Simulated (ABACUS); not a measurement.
# CdTe (F-43m) in ABACUS: further runs, part 3 of 3

ABACUS 3.10.1.

### Step 5. Single point, BLYP

File INPUT:

```
INPUT_PARAMETERS
suffix              CdTe
calculation         scf
basis_type          lcao
pseudo_dir          ./
orbital_dir         ./
symmetry            1
dft_functional      GGA_X_B88+GGA_C_LYP
ecutwfc             103
pseudo_rcut         10
nspin               1
nbands              28
ks_solver           genelpa
smearing_method     fd
smearing_sigma      0.00367493
scf_thr             1e-07
scf_nmax            100
mixing_type         broyden
mixing_beta         0.7
cal_force           1
cal_stress          1
out_mul             1
out_chg             1
out_pot             2
out_elf             1
```

File STRU:

```
ATOMIC_SPECIES
Te 127.6000 Te_ONCV_PBE-1.2.upf
Cd 112.4140 Cd_ONCV_PBE-1.2.upf

NUMERICAL_ORBITAL
Te_confined-atom_8au_2s2p2d.orb
Cd_confined-atom_7au_3s2p2d1f.orb

LATTICE_CONSTANT
1.8897261246

LATTICE_VECTORS
0.0000000000 3.2050000000 3.2050000000
3.2050000000 0.0000000000 3.2050000000
3.2050000000 3.2050000000 0.0000000000

ATOMIC_POSITIONS
Cartesian

Te
0.0
1
4.8075000000 4.8075000000 4.8075000000 1 1 1

Cd
0.0
1
0.0000000000 0.0000000000 0.0000000000 1 1 1
```

File KPT:

```
K_POINTS
0
Gamma
6 6 6 0 0 0
```

Potentials or basis: SG15 ONCV 1.2 PBE, DZP LCAO (the cutoffs set its grid).

The run is started by

```console
> OMP_NUM_THREADS=1 mpirun -np 4 abacus > log
```

running log:

```text
ABACUS v3.10.1

               Atomic-orbital Based Ab-initio Computation at UStc

 ------------------------------------------------------------------------------------

 READING GENERAL INFORMATION
                           global_out_dir = OUT.CdTe/
                           global_in_card = INPUT
                               pseudo_dir = ./
[... 8 lines left out ...]

 READING ATOM TYPE 1
                               atom label = Te
                      L=0, number of zeta = 2
                      L=1, number of zeta = 2
                      L=2, number of zeta = 2
             number of atom for this type = 1

 READING ATOM TYPE 2
                               atom label = Cd
                      L=0, number of zeta = 3
                      L=1, number of zeta = 2
                      L=2, number of zeta = 2
                      L=3, number of zeta = 1
             number of atom for this type = 1

                        TOTAL ATOM NUMBER = 2
CARTESIAN COORDINATES ( UNIT =       1.889726124600 Bohr ).
    atom                   x                   y                   z     mag                  vx                  vy                  vz
tauc_Te1            4.8075000000        4.8075000000        4.8075000000  0.0000        0.0000000000        0.0000000000        0.0000000000
tauc_Cd1            0.0000000000        0.0000000000        0.0000000000  0.0000        0.0000000000        0.0000000000        0.0000000000

                          Volume (Bohr^3) = 444.335
                             Volume (A^3) = 65.8436

 Lattice vectors: (Cartesian coordinate: in unit of a_0)
                   +0              +3.205              +3.205
               +3.205                  +0              +3.205
               +3.205              +3.205                  +0
 Reciprocal vectors: (Cartesian coordinate: in unit of 2 pi/a_0)
            -0.156006           +0.156006           +0.156006
            +0.156006           -0.156006           +0.156006
            +0.156006           +0.156006           -0.156006
 The esolver type has been set to : ksdft_lcao

                PAO radial cut off (Bohr) = 10

 Read in pseudopotential file is Te_ONCV_PBE-1.2.upf
                     pseudopotential type = NC
          exchange-correlation functional = PBE
                 nonlocal core correction = 0
                        valence electrons = 16
                                     lmax = 2
                           number of zeta = 0
                     number of projectors = 6
                           L of projector = 0
                           L of projector = 0
                           L of projector = 1
                           L of projector = 1
                           L of projector = 2
                           L of projector = 2
 XC functional updated to : GGA_X_B88+GGA_C_LYP
          exchange-correlation functional = GGA_X_B88+GGA_C_LYP
                PAO radial cut off (Bohr) = 10

 Read in pseudopotential file is Cd_ONCV_PBE-1.2.upf
                     pseudopotential type = NC
          exchange-correlation functional = PBE
                 nonlocal core correction = 0
                        valence electrons = 20
                                     lmax = 2
                           number of zeta = 0
                     number of projectors = 6
                           L of projector = 0
                           L of projector = 0
                           L of projector = 1
                           L of projector = 1
                           L of projector = 2
                           L of projector = 2
[... 122 lines left out ...]
       5  0.16666667  0.16666667  0.00000000  0.0278       7
       6  0.33333333  0.33333333  0.16666667  0.1111       8
[... 8 lines left out ...]
      15  0.50000000  0.33333333 -0.33333333  0.1111      52
      16  0.50000000  0.33333333 -0.16666667  0.0556      58

                               nkstot now = 16
[... K-POINTS DIRECT COORDINATES: 16 rows ...]

           k-point number in this process = 16
       minimum distributed K point number = 16
[... stars of the k points ...]

[... K-POINTS CARTESIAN COORDINATES: 16 rows ...]

[... K-POINTS DIRECT COORDINATES: 16 rows ...]

 SETUP PLANE WAVES FOR WAVE FUNCTIONS
     energy cutoff for wavefunc (unit:Ry) = 103
              fft grid for wave functions = [ 60, 60, 60 ]
                    number of plane waves = 9409
                         number of sticks = 583

 PARALLEL PW FOR WAVE FUNCTIONS
     PROC   COLUMNS(POT)             PW
        1            145           2350
        2            146           2353
        3            146           2353
        4            146           2353
 --------------- sum -------------------
        4            583           9409

 SET NONLOCAL PSEUDOPOTENTIAL PROJECTORS
 SET NONLOCAL PSEUDOPOTENTIAL PROJECTORS
 max number of nonlocal projetors among all species is 6

 -------------------------------------------
 SELF-CONSISTENT
 -------------------------------------------

 SETUP SEARCHING RADIUS FOR PROGRAM TO SEARCH ADJACENT ATOMS
                  longest orb rcut (Bohr) = 8
   longest nonlocal projector rcut (Bohr) = 3.2
                     search radius (Bohr) = 22.4
              searching radius is (Bohr)) = 22.4
         searching radius unit is (Bohr)) = 1.89
                         PeriodicBoundary = 1
                        Radius(unit:lat0) = 11.9
                                   glayer = [ 5, 5, 5 ]
                             glayer_minus = [ 4, 4, 4 ]

Find the coordinate range of the input atom(unit:lat0).
                                  min_tau = [ -25.6, -25.6, -25.6 ]
                                  max_tau = [ 30.4, 30.4, 30.4 ]
                                BoxNumber = [ 9, 9, 9 ]

 SETUP EXTENDED REAL SPACE GRID FOR GRID INTEGRATION
                          real space grid = [ 60, 60, 60 ]
                 big cell numbers in grid = [ 20, 20, 20 ]
             meshcell numbers in big cell = [ 3, 3, 3 ]
                        extended fft grid = [ 23, 23, 23 ]
                dimension of extened grid = [ 67, 67, 67 ]
                            UnitCellTotal = 125
              Atom number in sub-FFT-grid = 2
    Local orbitals number in sub-FFT-grid = 44
                                ParaV.nnr = 35662
                                 init_chg = atomic

 LCAO ALGORITHM --------------- ION=   1  ELEC=   1--------------------------------

 Density error is 0.0285522581412
----------------------------------------------------------
     Energy           Rydberg                 eV
----------------------------------------------------------
 E_KohnSham     -485.2266590905      -6601.8473851349
 E_Harris       -487.1077831231      -6627.4413906228
 E_Fermi        0.7211081038         9.8111790862
----------------------------------------------------------
[... 80 lines left out ...]
 Density error is 2.94357614608e-08
----------------------------------------------------------
     Energy           Rydberg                 eV
----------------------------------------------------------
 E_KohnSham     -485.2424491296      -6602.0622196377
 E_KS(sigma->0) -485.2424490543      -6602.0622186136
 E_Harris       -485.2424489751      -6602.0622175354
 E_band         -53.2437624436       -724.4185521917
 E_one_elec     -303.8414216471      -4133.9746228208
 E_Hartree      155.1432866410       2110.8327047649
 E_xc           -45.8758955911       -624.1735808927
 E_Ewald        -290.6684183818      -3954.7467186408
 E_entropy(-TS) -0.0000001506        -0.0000020483
 E_descf        0.0000000000         0.0000000000
 E_exx          0.0000000000         0.0000000000
 E_Fermi        0.7288502473         9.9165163522
----------------------------------------------------------

 charge density convergence is achieved
 final etot is -6602.0622196 eV
 EFERMI = 9.9165163522 eV
The vacuum level is 12.341889028 eV

 STATE ENERGY(eV) AND OCCUPATIONS    NSPIN == 1
 1/16 kpoint (Cartesian) = 0.0000 0.0000 0.0000 (1949 pws)
       1       -92.7983     0.00925926
       2       -54.0174     0.00925926
       3       -54.0174     0.00925926
       4       -54.0174     0.00925926
       5       -26.7591     0.00925926
       6       -26.7591     0.00925926
[... 170 lines left out ...]
      27        24.1818        0.00000
      28        24.8272        0.00000

[... levels at 10 further k points ...]

 correction force for each atom along direction 1 is 0.00334763
 correction force for each atom along direction 2 is 0.00272108
 correction force for each atom along direction 3 is 0.00256279
------------------------------------------------------------------------------------------
 TOTAL-FORCE (eV/Angstrom)
------------------------------------------------------------------------------------------
                       Te1         0.0000000000         0.0000000000         0.0000000000
                       Cd1         0.0000000000         0.0000000000         0.0000000000
------------------------------------------------------------------------------------------

----------------------------------------------------------------
 TOTAL-STRESS (KBAR)
----------------------------------------------------------------
        74.9151226702         0.0000000000         0.0000000000
         0.0000000000        74.9151226702         0.0000000000
         0.0000000000        -0.0000000000        74.9151226702
----------------------------------------------------------------
 TOTAL-PRESSURE: 74.915123 KBAR

 --------------------------------------------
 !FINAL_ETOT_IS -6602.0622196377462387 eV
 --------------------------------------------
```

Hardware: 4 MPI ranks of Intel Xeon Platinum 8259CL at 2.50GHz (Skylake/Cascade Lake), shared host.

What came out:

- Free energy: -6602.0622 eV
- Pressure: 7.5 GPa
- Band gap on the k mesh: 0.90 eV, direct
- Mulliken charges: Te -0.40; Cd +0.40 e

Caveat: the atomic orbitals were generated for these runs and aren't a published set; Mulliken charges move with the basis; the potentials were made for another functional, which shifts forces and pressure; spin-orbit coupling is left out, which moves the levels of the heavy elements; the basis of atomic orbitals isn't converged, which shifts pressures, moduli and gaps.

### Step 6. Summary

```tsv
level	potentials or basis	k mesh	SCF threshold on the density	eigensolver	gap on the mesh (eV)	pressure (GPa)
r2SCAN	SG15 ONCV 1.2 PBE, DZP LCAO (the cutoffs set its grid)	5 × 5 × 5	1e-07	genelpa	1.27	3.2
WC	PseudoDojo NC SR 0.4.1 PBE standard, plane waves	6 × 6 × 6	1e-08	dav	0.72	-
BLYP	SG15 ONCV 1.2 PBE, DZP LCAO (the cutoffs set its grid)	6 × 6 × 6	1e-07	genelpa	0.90	7.5
```

Alike in all rows: task single point; no spin polarisation; cell as given; cutoff (eV) 1401; smearing fermi-dirac 0.05 eV.

Caveats: the potentials were made for another functional, which shifts forces and pressure; spin-orbit coupling is left out, which moves the levels of the heavy elements; the atomic orbitals were generated for these runs and aren't a published set (some runs); the basis of atomic orbitals isn't converged, which shifts pressures, moduli and gaps (some runs); the local potential of these files has a noisy tail that shifts the pressure, which isn't listed (some runs).

Absolute energies hang on the potentials; compare differences alone.

### Step 7. Comparison with measurements

Step 3. Measured gap of CdTe: 1.607 eV (0 K; a printed reference work, data compilation). This calculation gives 1.27 eV (-0.34 eV). Spin-orbit coupling on Cd, Te is left out. The value is that of r2SCAN in an atomic basis (SG15 ONCV 1.2 PBE, DZP LCAO (the cutoffs set its grid)), whose error adds to the functional's,, without temperature or zero-point motion.

Step 4. Measured gap of CdTe: 1.607 eV (0 K; a printed reference work, data compilation). This calculation gives 0.72 eV (-0.88 eV). Spin-orbit coupling on Cd, Te is left out. The value is that of WC, without temperature or zero-point motion. Semilocal functionals fall short of measured gaps as a rule.

Step 5. Measured gap of CdTe: 1.607 eV (0 K; a printed reference work, data compilation). This calculation gives 0.90 eV (-0.71 eV). Spin-orbit coupling on Cd, Te is left out. The value is that of BLYP in an atomic basis (SG15 ONCV 1.2 PBE, DZP LCAO (the cutoffs set its grid)), whose error adds to the functional's,, without temperature or zero-point motion. Semilocal functionals fall short of measured gaps as a rule.
